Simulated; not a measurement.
The system is LiCl.

```xyz
2
Lattice="0.0000 2.5648 2.5648 2.5648 0.0000 2.5648 2.5648 2.5648 0.0000" Properties=species:S:1:pos:R:3 pbc="T T T"
Cl    2.5648    2.5648    2.5648
Li    0.0000    0.0000    0.0000
```

Base run:

```yaml
Program: an electronic-structure code
Functional: PBE
Potentials_or_basis: all-electron LAPW, scalar-relativistic
Cutoff: 161 eV (chosen from the basis error)
Basis_error_allowed: 0.001 eV/atom
k_mesh: 9 × 9 × 9
Occupations: fermi-dirac, width 0.05 eV
Spin: no spin polarisation
```

Its results: band gap on the k mesh 6.33 eV, direct; pressure 0.4 GPa.

Q: After a change of settings the same cell gave: band gap on the k mesh 7.23 eV, direct; pressure -0.4 GPa. Which change was it?
A. potentials or basis from all-electron LAPW, scalar-relativistic to all-electron PAW datasets made for the crystal; k mesh from 9 × 9 × 9 to 6 × 6 × 6
B. functional from PBE to PBEsol
C. functional from PBE to r2SCAN

A: C.

r2SCAN gives the wider gap, since meta-GGAs in the generalised Kohn-Sham scheme recover part of the derivative discontinuity.

Caveats: an odd mesh through Γ misses points on the zone boundary, where band edges often lie (some runs).

The runs don't all hold the same shells in valence.

Wall-clock times with 2 atoms in the input: PBE single point (2 runs), 2.5 to 3.1 s each; PBEsol band structure, 4.6 s; r2SCAN band structure, 5.6 s. They ran on one thread of AMD EPYC 7R43 (Zen 3) or Intel Xeon Platinum 8259CL (Skylake/Cascade Lake). This isn't a like-for-like benchmark. The hosts were shared, and the program was a development build.
